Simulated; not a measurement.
## Step by step: Sn2Ir, 15 steps of 3.0 fs from 300 K

Computed with DFT, r2SCAN, all-electron LAPW, scalar-relativistic.

Command: `dft run input.yaml --threads 2 --pin off --max-ram 6144MiB --backend cpu --events-out ev --progress --plain --runs-dir out` The run took 15 min on 2 threads of Arm Neoverse V1, on a shared host, peak memory 0.9 GiB.

```yaml
crystal:
  lattice:
    - [0.0, 3.169, 3.169]
    - [3.169, 0.0, 3.169]
    - [3.169, 3.169, 0.0]
  atoms:
    - { symbol: Sn, position: [0.25, 0.25, 0.25] }
    - { symbol: Sn, position: [0.75, 0.75, 0.75] }
    - { symbol: Ir, position: [0.0, 0.0, 0.0] }
kpoints:
  mp_grid: { grid: [5, 5, 5] }
scf:
  occupations: { method: fermi_dirac, width: 0.08 }
hamiltonian:
  xc: r2scan
  pseudopotentials: { kind: all_electron, lapw: { basis_error: 0.001 } }
output:
  forces: true
  stress: true
md:
  timestep: 3.0
  n_steps: 15
  ensemble: nve
  temperature: 300
  initial_velocities: maxwell_boltzmann
  seed: 382445
```

Spin polarisation is left out, and whether a magnetic state lies lower isn't shown here.

Spin–orbit coupling is left out, though it moves levels of the heavy atoms by tenths of an eV or more.

The geometry is COD entry 9009019, unchecked; take it as a test cell.

Each frame lists Cartesian positions (Å) and forces (eV/Å). Free energies count from the first step, -821307.9162 eV.

Step 0 (t = 0.0 fs): E = 0.0 meV, T = 300 K, conserved energy 0.0 meV

```
Sn    1.5845    1.5845    1.5845     0.000   0.000   0.000
Sn    4.7535    4.7535    4.7535     0.000   0.000   0.000
Ir    0.0000    0.0000    0.0000     0.000   0.000   0.000
```

Step 1 (t = 3.0 fs): E = +0.7 meV, T = 297 K, conserved energy 0.0 meV

```
Sn    1.5811    1.5838    1.5911     0.044   0.015  -0.080
Sn    4.7562    4.7583    4.7504    -0.036  -0.055   0.045
Ir    0.0004   -0.0025   -0.0022    -0.007   0.040   0.034
```

Step 2 (t = 6.0 fs): E = +2.7 meV, T = 290 K, conserved energy 0.0 meV

```
Sn    1.5777    1.5832    1.5976     0.087   0.027  -0.158
Sn    4.7589    4.7630    4.7474    -0.072  -0.109   0.089
Ir    0.0009   -0.0051   -0.0043    -0.015   0.081   0.069
```

Step 3 (t = 9.0 fs): E = +6.0 meV, T = 277 K, conserved energy 0.0 meV

```
Sn    1.5743    1.5826    1.6040     0.130   0.038  -0.235
Sn    4.7616    4.7676    4.7445    -0.106  -0.161   0.130
Ir    0.0013   -0.0076   -0.0065    -0.024   0.123   0.105
```

Step 4 (t = 12.0 fs): E = +10.4 meV, T = 260 K, conserved energy 0.0 meV

```
Sn    1.5711    1.5820    1.6102     0.171   0.046  -0.309
Sn    4.7642    4.7722    4.7416    -0.138  -0.211   0.169
Ir    0.0017   -0.0100   -0.0085    -0.033   0.165   0.140
```

Step 5 (t = 15.0 fs): E = +15.8 meV, T = 239 K, conserved energy 0.0 meV

```
Sn    1.5679    1.5814    1.6162     0.209   0.052  -0.379
Sn    4.7667    4.7766    4.7388    -0.167  -0.258   0.204
Ir    0.0021   -0.0123   -0.0105    -0.042   0.207   0.175
```

Step 6 (t = 18.0 fs): E = +21.9 meV, T = 216 K, conserved energy +0.1 meV

```
Sn    1.5650    1.5809    1.6220     0.246   0.055  -0.444
Sn    4.7690    4.7807    4.7363    -0.193  -0.302   0.235
Ir    0.0025   -0.0146   -0.0125    -0.052   0.248   0.209
```

Step 7 (t = 21.0 fs):

```
Sn    1.5622    1.5804    1.6274
Sn    4.7712    4.7847    4.7338
Ir    0.0028   -0.0168   -0.0143
```

Step 8 (t = 24.0 fs): E = +35.5 meV, T = 163 K, conserved energy +0.1 meV

```
Sn    1.5596    1.5800    1.6324     0.310   0.053  -0.559
Sn    4.7733    4.7884    4.7316    -0.237  -0.379   0.284
Ir    0.0031   -0.0188   -0.0161    -0.072   0.326   0.275
```

Step 9 (t = 27.0 fs): E = +42.6 meV, T = 136 K, conserved energy +0.1 meV

```
Sn    1.5573    1.5796    1.6370     0.337   0.050  -0.608
Sn    4.7752    4.7919    4.7296    -0.255  -0.412   0.303
Ir    0.0034   -0.0207   -0.0177    -0.081   0.362   0.305
```

Step 10 (t = 30.0 fs): E = +49.4 meV, T = 109 K, conserved energy +0.1 meV

```
Sn    1.5551    1.5792    1.6412     0.361   0.046  -0.652
Sn    4.7769    4.7950    4.7278    -0.270  -0.442   0.319
Ir    0.0037   -0.0224   -0.0191    -0.090   0.396   0.333
```

Step 11 (t = 33.0 fs): E = +55.9 meV, T = 84 K, conserved energy +0.1 meV

```
Sn    1.5533    1.5789    1.6449     0.381   0.041  -0.690
Sn    4.7784    4.7978    4.7262    -0.283  -0.468   0.332
Ir    0.0039   -0.0239   -0.0204    -0.098   0.427   0.359
```

Step 12 (t = 36.0 fs): E = +61.9 meV, T = 61 K, conserved energy +0.1 meV

```
Sn    1.5517    1.5786    1.6481     0.399   0.037  -0.723
Sn    4.7797    4.8003    4.7249    -0.294  -0.490   0.342
Ir    0.0041   -0.0252   -0.0216    -0.105   0.454   0.382
```

Step 13 (t = 39.0 fs): E = +67.1 meV, T = 41 K, conserved energy +0.2 meV

```
Sn    1.5504    1.5783    1.6508     0.413   0.033  -0.750
Sn    4.7807    4.8024    4.7238    -0.303  -0.510   0.349
Ir    0.0042   -0.0264   -0.0226    -0.110   0.477   0.401
```

Step 14 (t = 42.0 fs): E = +71.4 meV, T = 25 K, conserved energy +0.2 meV

```
Sn    1.5495    1.5780    1.6529     0.424   0.030  -0.771
Sn    4.7816    4.8041    4.7230    -0.309  -0.525   0.354
Ir    0.0043   -0.0273   -0.0234    -0.115   0.496   0.417
```

Step 15 (t = 45.0 fs): E = +74.6 meV, T = 12 K, conserved energy +0.2 meV

```
Sn    1.5488    1.5778    1.6544     0.431   0.028  -0.787
Sn    4.7822    4.8055    4.7224    -0.314  -0.538   0.357
Ir    0.0043   -0.0280   -0.0240    -0.117   0.510   0.429
```

Q: Give the energy and forces of step 7.

A: E = +28.6 meV, T = 190 K, conserved energy +0.1 meV
```
Sn    1.5622    1.5804    1.6274     0.279   0.055  -0.504
Sn    4.7712    4.7847    4.7338    -0.217  -0.343   0.261
Ir    0.0028   -0.0168   -0.0143    -0.062   0.287   0.243
```

Q: What is the mean temperature over the last 8 frames?

A: 79 K; so short a run of so small a cell isn't equilibrated.
